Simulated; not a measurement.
# LaGe3Ir (I4mm): reference runs

Aim: a first look at LaGe3Ir with PBE, on the cell as given and on a disturbed one, and energy against volume gives the equilibrium volume and stiffness.

Program: an electronic-structure code. These are calculated values, not measurements. Logs are shortened: lines on timing, memory, paths and dates and some standing lists are left out, and cuts for length are marked.

### Step 1. The crystal as given

It takes space group I4mm (No. 107, tetragonal). The conventional cell has a = 4.447 Å, b = 4.447 Å, c = 10.104 Å, α = 90.00°, β = 90.00°, γ = 90.00°. Ir (site symmetry 4mm) has 5 Ge at 2.41 to 2.46 Å as nearest neighbours. Around La (site symmetry 4mm) lie 12 Ge at 3.24 to 3.47 Å and 5 Ir at 3.43 to 3.54 Å. Ge (site symmetry 4mm) is surrounded by 1 Ir at 2.41 Å and 4 Ge at 2.74 Å. Ge (site symmetry 2mm) is surrounded by 2 Ir at 2.46 Å and 2 Ge at 2.74 Å.

The cell is a database's computed one.

### Step 2. Single point, PBE

input.yaml

```yaml
crystal:
  lattice:
    - [-2.2236166581, 2.2236166581, 5.0517630417]
    - [2.2236166581, -2.2236166581, 5.0517630417]
    - [2.2236166581, 2.2236166581, -5.0517630417]
  atoms:
    - { symbol: Ir, position: [0.23877015, 0.23877015, 0.0] }
    - { symbol: La, position: [0.57852601, 0.57852601, 0.0] }
    - { symbol: Ge, position: [0.00048547, 0.00048547, 0.0] }
    - { symbol: Ge, position: [0.84262793, 0.34262793, 0.5] }
    - { symbol: Ge, position: [0.34262793, 0.84262793, 0.5] }
hamiltonian:
  xc: pbe
  pseudopotentials: { kind: paw }
kpoints:
  mp_grid: { grid: [8, 8, 8] }
scf:
  occupations: { method: fermi_dirac, width: 0.05 }
output:
  forces: true
  stress: true
  eigenvalues: true
```

Potentials or basis: built-in PAW.

Launch:

```console
> dft run input.yaml --threads 2 --pin off --max-ram 5120MiB --backend cpu --events-out ev --progress --plain --runs-dir out
```

Standard output:

```text
Warning: RAYON_NUM_THREADS=2 ignored (pool sized by the plan → 2); use --threads N
Engine: dft, aarch64-unknown-linux-gnu
Pseudopotentials: kind: paw
Pseudopotential: Ir, paw, valence charge 17, recommended cutoff 420 eV (normal), Ir.paw
Pseudopotential: La, paw, valence charge 11, recommended cutoff 420 eV (normal), La.paw
Pseudopotential: Ge, paw, valence charge 14, recommended cutoff 420 eV (normal), Ge.paw
Functional definition: PBE
  parameter kappa = 0.804
  parameter beta = 0.06672455060314922
  exchange = pbe_x(kappa = kappa, mu = beta*pi^2/3)
  correlation = pbe_c(beta = beta)
Crystal: 5 atoms, lattice volume = 99.913 Å³
Basis set: ecut = 420 eV, 1977 PW (Γ), exchange–correlation on 80×80×80 points (8 copies of the dense FFT grid, shifted against one another)
Bands: 42, of which v1, the nominal top of the filled ones, is band 35 counted from 1 (34 counted from 0)
Symmetry: 8 space group operations
Space group: I4mm (ITA 107), of the structure as read, at distance tolerance 4.6e-5 Å
k-points: 59 of 512 (time reversal used)
Non-local potential: Ir, projectors of the file, l = 0: 3, l = 1: 2, l = 2: 2, l = 3: 1
Non-local potential: La, projectors of the file, l = 0: 3, l = 1: 2, l = 2: 2, l = 3: 3
Non-local potential: Ge, projectors of the file, l = 0: 2, l = 1: 2, l = 2: 3, l = 3: 1
PAW form: soft (Blöchl's): semilocal exchange-correlation on the pseudo side does not see the compensation charge
PAW one-centre angular grid: Ir, 590 points (default); XC on 64 Gauss nodes
PAW one-centre angular grid: La, 590 points (default); XC on 64 Gauss nodes
PAW one-centre angular grid: Ge, 590 points (default); XC on 64 Gauss nodes
Initial density: superposition of atomic densities (neutral atoms: chi_scale 0, normalization atom), corrected by the library's trained network
Initial wavefunctions: pseudopotential atomic-orbital guess
Functional: x = pbe(κ = 0.804, μ = 0.2195149727645171), c = pbe(β = 0.06672455060314922)
SCF iter   1: F=—  HF=-31073.960016 eV  |F-HF|=—  |Δ(HF+E_count)|=         —  Δρ=3.40e-3  dr2=1.04e-2  ethr=1.77e-3  ⟨swp⟩=5.7  Hψ=8231  notcnv=0
preconditioner: auto → Kerker (q_TF=auto, 2.571 Å⁻¹)  [metal: Δε(μ)=0.017 eV  Ē_g=17.338 eV  σ=0.050 eV  W_gap=0.09  n_scr=32 (ndim 8)  ℏωp=28.8 eV  f_vac=0.000  D(μ)=1.39/eV (n_scr^D=10)]
SCF iter   2: F=—  HF=-31073.960993 eV  |F-HF|=—  |Δ(HF+E_count)|=   9.78e-4  Δρ=1.96e-3  dr2=3.28e-3  ethr=1.48e-5  ⟨swp⟩=2.0  Hψ=4986  notcnv=0  defer=4
SCF iter   3: F=—  HF=-31073.961448 eV  |F-HF|=—  |Δ(HF+E_count)|=   4.55e-4  Δρ=8.09e-4  dr2=9.80e-4  ethr=4.68e-6  ⟨swp⟩=2.0  Hψ=3071  notcnv=0  defer=5
SCF iter   4: F=—  HF=-31073.961404 eV  |F-HF|=—  |Δ(HF+E_count)|=   4.43e-5  Δρ=1.90e-4  dr2=4.32e-5  ethr=1.40e-6  ⟨swp⟩=2.0  Hψ=3437  notcnv=0  defer=5
SCF iter   5: F=—  HF=-31073.961411 eV  |F-HF|=—  |Δ(HF+E_count)|=   6.52e-6  Δρ=6.08e-5  dr2=5.53e-6  ethr=6.17e-8  ⟨swp⟩=2.0  Hψ=4306  notcnv=0  defer=4
SCF iter   6: F=—  HF=-31073.961411 eV  |F-HF|=—  |Δ(HF+E_count)|=   3.89e-9  Δρ=2.88e-5  dr2=1.06e-6  ethr=7.90e-9  ⟨swp⟩=2.0  Hψ=4221  notcnv=0  defer=4
SCF iter   7: F=—  HF=-31073.961410 eV  |F-HF|=—  |Δ(HF+E_count)|=   4.94e-7  Δρ=1.18e-5  dr2=2.05e-7  ethr=1.51e-9  ⟨swp⟩=2.4  Hψ=4267  notcnv=0  defer=6
SCF iter   8: F=-31073.961410 eV  HF=-31073.961410 eV  |F-HF|=3.90e-9  |Δ(HF+E_count)|=   2.17e-8  Δρ=2.57e-6  dr2=1.14e-8  ethr=1.43e-10  ⟨swp⟩=7.9  Hψ=10071  notcnv=0
SCF 1 converged in 8 iterations: F = -31073.961410 eV  dr2 = 1.14e-8
SCF converged after 8 iterations
Free energy (F): -31073.961410 eV
Harris-Foulkes:  -31073.961410 eV  (|F-HF|=3.90e-9)
Internal energy: -31073.949715 eV  (E = F + TS)
E sigma→0 (E₀):  -31073.955563 eV
Entropy (-TS):   -0.011695 eV (-2.339 meV/atom)
Fermi energy:    14.120603 eV
--- Per-component energies (eV) ---
  E_band       = -499.297830
  E_kinetic    = 1152.152354
  E_local      = -8993.158506  (includes V_loc(G=0)·N_el)
  E_nonlocal   = 1423.537812
  E_hartree    = 3897.860926
  E_xc         = -636.506311
  E_vxc        = -644.906079  (∫ρ·V_xc dr)
  E_paw        = -20699.068788  (= ΣΔE_a)
  E_vpaw       = -1232.643469  (= ΣTr[D̂ρ^β])
  E_aug_tail   = 0.001012  (compensation charges beyond the density's cutoff)
  E_ewald      = -7218.768215
  E_smearing   = -0.011695  (= −TS)
  E_closure    = -0.000000  (closes the sum)
  Σ components = -31073.961410   (vs F -31073.961410, Δ=0.00e0)
--- Forces (eV/Å), atoms counted from 1 ---
  atom   1  Ir     0.00000000     0.00000000    -0.10178316
  atom   2  La     0.00000000     0.00000000     0.03122059
  atom   3  Ge    -0.00000000     0.00000000    -0.06200252
  atom   4  Ge    -0.00000000    -0.00000000     0.06624949
  atom   5  Ge     0.00000000    -0.00000000     0.06624949
  max |Σ_I F_I| component: 6.61e-5 eV/Å
--- Stress (GPa, compression-positive) ---
        2.097551       0.000000      -0.000000
        0.000000       2.097551       0.000000
       -0.000000       0.000000       2.376323
  P = ⅓ Tr σ = 2.1905 GPa (21.905 kbar)
--- Band table (eV; the first three rows and the last of 59) ---
  k-point 0: bands = ["-77.9347", "-34.8806", "-34.8806", "-34.8505", "-18.6635", "-10.5850", "-10.5684", "-10.5458", "-10.5446", "-10.5446", "-10.4654", "-10.4577", "-10.4417", "-10.4417", "-10.4349", "-10.3644", "-10.3433", "-10.3169", "-10.3033", "-10.3033", "-2.5187", "-2.3597", "-2.3597", "2.0100", "6.6455", "6.6585", "9.2326", "9.2326", "10.1192", "10.9263", "11.3486", "11.4843", "12.6567", "12.6567", "14.0733", "14.0733", "15.3773", "15.4422", "15.9843", "16.0129", "16.0129", "16.1526"]
  k-point 1: bands = ["-77.9347", "-34.8808", "-34.8808", "-34.8504", "-18.6605", "-10.5828", "-10.5610", "-10.5495", "-10.5435", "-10.5434", "-10.4731", "-10.4547", "-10.4465", "-10.4420", "-10.4343", "-10.3640", "-10.3428", "-10.3184", "-10.3038", "-10.3034", "-2.5119", "-2.4073", "-2.3886", "2.2866", "6.2905", "6.6423", "8.8670", "9.3956", "10.4631", "11.1428", "11.4059", "11.4368", "12.7540", "12.7843", "13.0321", "13.7423", "15.6126", "15.7421", "15.9779", "15.9920", "16.0201", "16.1724"]
  k-point 2: bands = ["-77.9347", "-34.8813", "-34.8813", "-34.8501", "-18.6536", "-10.5779", "-10.5574", "-10.5430", "-10.5420", "-10.5414", "-10.4922", "-10.4572", "-10.4464", "-10.4421", "-10.4329", "-10.3630", "-10.3400", "-10.3211", "-10.3059", "-10.3043", "-2.5223", "-2.4679", "-2.4577", "3.0079", "5.6619", "6.4596", "8.6012", "9.7774", "10.2240", "10.6469", "11.2980", "12.0595", "12.1883", "12.4408", "13.0441", "14.4217", "15.6277", "15.8911", "15.9626", "16.0001", "16.0850", "16.1610"]
  k-point 58: bands = ["-77.9347", "-34.8806", "-34.8806", "-34.8505", "-18.6620", "-10.5861", "-10.5681", "-10.5456", "-10.5446", "-10.5446", "-10.4654", "-10.4547", "-10.4416", "-10.4416", "-10.4362", "-10.3647", "-10.3427", "-10.3179", "-10.3031", "-10.3031", "-2.6604", "-2.3673", "-2.3673", "2.8514", "5.3152", "6.4680", "9.6719", "9.6759", "9.6759", "11.3941", "11.6788", "11.6788", "11.9368", "13.8525", "14.9572", "14.9572", "15.1174", "15.4777", "15.9574", "15.9588", "16.0903", "16.0903"]
```

It took 16 s on 2 threads of Arm Neoverse V1, shared host; peak memory 0.5 GiB.

Results:

```
Free energy            : -31073.9614 eV
Pressure               : 2.2 GPa
Largest force          : 0.102 eV/Å
Band gap on the k mesh : none (metal or under the smearing width)
```

Forces on the atoms (eV/Å):
```
Ir   0.000  0.000 -0.102
La   0.000  0.000  0.031
Ge   0.000  0.000 -0.062
Ge   0.000  0.000  0.066
Ge   0.000  0.000  0.066
```

The run has no spin-orbit coupling, so splittings on Ir, La are missing.

### Step 3. Single point, PBE (atoms moved at random, drawn with an rms of 0.05 Å)

input.yaml

```yaml
crystal:
  lattice:
    - [-2.2236166581, 2.2236166581, 5.0517630417]
    - [2.2236166581, -2.2236166581, 5.0517630417]
    - [2.2236166581, 2.2236166581, -5.0517630417]
  atoms:
    - { symbol: Ir, position: [0.247824, 0.245306, 0.004806] }
    - { symbol: La, position: [0.581444, 0.571917, 0.00042] }
    - { symbol: Ge, position: [-0.00228, 0.008917, 0.002324] }
    - { symbol: Ge, position: [0.851686, 0.342635, 0.508746] }
    - { symbol: Ge, position: [0.334235, 0.847586, 0.493846] }
hamiltonian:
  xc: pbe
  pseudopotentials: { kind: paw }
kpoints:
  mp_grid: { grid: [8, 8, 8] }
scf:
  occupations: { method: fermi_dirac, width: 0.05 }
output:
  forces: true
  stress: true
  eigenvalues: true
```

Potentials or basis: built-in PAW.

Launch:

```console
> dft run input.yaml --threads 2 --pin off --max-ram 5120MiB --backend cpu --events-out ev --progress --plain --runs-dir out
```

Standard output:

```text
Warning: RAYON_NUM_THREADS=2 ignored (pool sized by the plan → 2); use --threads N
[... 2 set-up lines as earlier in the session ...]
[... 71 lines left out ...]
  k-point 1: bands = ["-77.9561", "-34.9217", "-34.9137", "-34.8505", "-18.6497", "-10.5955", "-10.5727", "-10.5618", "-10.5564", "-10.5532", "-10.4835", "-10.4678", "-10.4587", "-10.4541", "-10.4448", "-10.3579", "-10.3388", "-10.3111", "-10.2991", "-10.2987", "-2.5063", "-2.4024", "-2.3862", "2.2824", "6.2171", "6.6287", "8.8598", "9.3630", "10.5035", "11.0937", "11.3952", "11.4608", "12.7071", "12.7603", "13.0131", "13.7417", "15.6208", "15.7335", "16.0059", "16.0140", "16.0367", "16.1900"]
  k-point 2: bands = ["-77.9561", "-34.9222", "-34.9143", "-34.8502", "-18.6427", "-10.5902", "-10.5692", "-10.5550", "-10.5547", "-10.5511", "-10.5028", "-10.4693", "-10.4594", "-10.4547", "-10.4444", "-10.3573", "-10.3355", "-10.3135", "-10.3009", "-10.2998", "-2.5229", "-2.4575", "-2.4557", "3.0071", "5.6276", "6.4529", "8.5892", "9.7073", "10.1868", "10.6674", "11.2794", "12.0797", "12.2140", "12.3707", "12.9790", "14.4381", "15.6333", "15.9116", "15.9693", "16.0131", "16.1040", "16.1684"]
  k-point 259: bands = ["-77.9561", "-34.9215", "-34.9135", "-34.8507", "-18.6511", "-10.5987", "-10.5799", "-10.5590", "-10.5568", "-10.5545", "-10.4758", "-10.4684", "-10.4544", "-10.4533", "-10.4459", "-10.3583", "-10.3391", "-10.3103", "-10.2985", "-10.2982", "-2.6543", "-2.3659", "-2.3621", "2.8298", "5.3347", "6.3787", "9.6054", "9.6265", "9.6945", "11.3602", "11.7093", "11.7201", "11.9427", "13.8269", "14.9650", "14.9777", "15.1655", "15.5685", "15.9607", "15.9840", "16.1135", "16.1196"]
```

Run time: 68 s. Hardware: 2 threads of Arm Neoverse V1, shared host; peak memory 0.97 GiB.

Results:

* Free energy: -31073.9155 eV
* Pressure: 2.8 GPa
* Largest force: 0.874 eV/Å
* Band gap on the k mesh: none (metal or under the smearing width)

Forces in eV/Å, atoms in the order of the input:
```
Ir   0.129  0.258 -0.825
La   0.198 -0.093  0.261
Ge  -0.220  0.127  0.198
Ge   0.090 -0.487  0.227
Ge  -0.197  0.195  0.139
```

Levels at points of the mesh, in eV from the Fermi level:
```csv
k point,band 32,band 33,band 34,band 35,band 36,band 37,band 38,band 39
"(0.00, 0.00, 0.00)",-2.63,-1.47,-1.46,-0.06,-0.03,1.28,1.33,1.89
"(0.00, 0.00, -0.50)",-2.89,-2.74,-1.73,-1.59,1.65,1.70,1.85,1.93
"(0.00, -0.50, 0.00)",-2.60,-2.00,-1.29,-0.56,0.19,1.31,1.86,1.89
"(0.00, -0.50, -0.50)",-2.59,-1.96,-1.21,-0.57,0.31,1.30,1.84,1.88
"(-0.50, 0.00, 0.00)",-2.57,-2.03,-1.22,-0.57,0.22,1.25,1.87,1.90
"(-0.50, 0.00, -0.50)",-2.54,-2.02,-1.20,-0.57,0.31,1.26,1.84,1.90
"(-0.50, -0.50, 0.00)",-2.88,-2.77,-1.74,-1.58,1.65,1.70,1.86,1.94
"(-0.50, -0.50, -0.50)",-2.38,-2.16,-0.27,0.86,0.88,1.06,1.47,1.86
```

The run has no spin-orbit coupling, so splittings on Ir, La are missing.

[end of part 1 of 2]
